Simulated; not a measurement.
**Ag3P11: do the settings matter for the field gradients?**

This input was run with an electronic-structure code:

```yaml
crystal:
  lattice:
    - [6.5130987716, -3.7907202553, 0.0]
    - [6.5130987716, 3.7907202553, 0.0]
    - [-3.2022526036, 0.0, 5.7959725864]
  atoms:
    - { symbol: Ag, position: [0.29188001, 0.29188001, 0.03288346] }
    - { symbol: Ag, position: [0.5883257, 0.5883257, 0.80045015] }
    - { symbol: Ag, position: [0.00061992, 0.00061992, 0.00579138] }
    - { symbol: P, position: [0.81013645, 0.81013645, 0.04382391] }
    - { symbol: P, position: [0.49116926, 0.49116926, 0.05213617] }
    - { symbol: P, position: [0.08304836, 0.08304836, 0.72790675] }
    - { symbol: P, position: [0.26431845, 0.77688949, 0.53070553] }
    - { symbol: P, position: [0.77688949, 0.26431845, 0.53070553] }
    - { symbol: P, position: [0.6130999, 0.91103412, 0.50089699] }
    - { symbol: P, position: [0.91103412, 0.6130999, 0.50089699] }
    - { symbol: P, position: [0.61115611, 0.0548597, 0.27146745] }
    - { symbol: P, position: [0.0548597, 0.61115611, 0.27146745] }
    - { symbol: P, position: [0.35154564, 0.80791988, 0.26563261] }
    - { symbol: P, position: [0.80791988, 0.35154564, 0.26563261] }
kpoints:
  mp_grid: { grid: [2, 2, 2] }
scf:
  occupations: { method: fermi_dirac, width: 0.05 }
hamiltonian:
  xc: pbe
  pseudopotentials: { kind: paw }
output:
  forces: true
  stress: true
  populations: true
  efg: { contact_densities: true }
```

It converged. Of its output the block on the nuclei alone is shown, without the SCF iterations, energies, forces and stress (one atom of each set):

```
--- PAW observables at the nuclei: V_zz in 10²¹ V/m², potentials from the cell's mean, atoms counted from 1 ---
  atom   1  Ag V_zz =    -5.742135   η = 0.1530   by run symmetry: allowed
            electrostatic potential = -7473.590647 V   contact ρ = 948405.108354 e/Å³
  atom   2  Ag V_zz =    +1.740394   η = 0.6197   by run symmetry: allowed
            electrostatic potential = -7473.506424 V   contact ρ = 948407.714581 e/Å³
  atom   3  Ag V_zz =    -5.973488   η = 0.2264   by run symmetry: allowed
            electrostatic potential = -7473.638476 V   contact ρ = 948401.978773 e/Å³
  atom   4  P  V_zz =    -7.985250   η = 0.9511   by run symmetry: allowed
            electrostatic potential = -1494.219694 V   contact ρ = 16024.297016 e/Å³
  atom   5  P  V_zz =    +8.953519   η = 0.9618   by run symmetry: allowed
            electrostatic potential = -1494.157717 V   contact ρ = 16023.601116 e/Å³
  atom   6  P  V_zz =    -9.237689   η = 0.7464   by run symmetry: allowed
            electrostatic potential = -1494.047920 V   contact ρ = 16021.677151 e/Å³
  atom   7  P  V_zz =    -7.282453   η = 0.1293   by run symmetry: allowed
            electrostatic potential = -1493.509719 V   contact ρ = 16022.146782 e/Å³
  atom   9  P  V_zz =   -10.075945   η = 0.3008   by run symmetry: allowed
            electrostatic potential = -1493.631081 V   contact ρ = 16026.156213 e/Å³
  atom  11  P  V_zz =    -8.340093   η = 0.1370   by run symmetry: allowed
            electrostatic potential = -1493.521136 V   contact ρ = 16022.395873 e/Å³
  atom  13  P  V_zz =    -8.361725   η = 0.0510   by run symmetry: allowed
            electrostatic potential = -1493.505493 V   contact ρ = 16023.080189 e/Å³
```

**Question.** Can these gradients be trusted, and how do they compare with a run on standard settings?

**Answer.** Not as converged values. Against the standard input the change is `kpoints.mp_grid.grid`: [5, 5, 5] → [2, 2, 2]. A site carries the number of its first atom; V_zz in 10²¹ V/m².

```tsv
site	V_zz standard	η standard	V_zz here	η here
Ag1	-5.67	0.11	-5.74	0.15
Ag2	2.14	0.13	1.74	0.62
Ag3	-5.97	0.11	-5.97	0.23
P4	-8.13	0.90	-7.99	0.95
P5	8.83	0.97	8.95	0.96
P6	-9.10	0.76	-9.24	0.75
P7	-6.75	0.10	-7.28	0.13
P9	-9.71	0.34	-10.08	0.30
P11	-8.07	0.11	-8.34	0.14
P13	-8.09	0.05	-8.36	0.05
```

The largest change of V_zz is on P7, from -6.75 to -7.28. In per cent, |V_zz| changes by -19 to +1 on Ag, -2 to +8 on P (all sites that start above 0.5). Where |V_zz| stays above 0.1, η moves most on Ag2, from 0.13 to 0.62. SCF iterations: 9 and 9. In the changed run the k-mesh is coarser than the standard one, so its values aren't converged ones.

On the reference run: The largest force is 0.3 eV/Å, so the atoms aren't at the calculated equilibrium and relaxing them would move these values. Without spin–orbit coupling (the program notes it for Ag) the gradients can shift by some per cent, and by up to a factor of two, as the program warns.

Run times: of two timed runs behind this (inputs of 14 atoms), the shorter took 16 s of wall time and the longer 2.7 min, on one thread of Arm Neoverse V1. Launch command: `dft run input.yaml --threads 1 --pin off --max-ram 2560MiB --backend cpu --events-out ev --progress --plain --runs-dir out`. The hosts were shared, so the times are rough. The program was a development build.
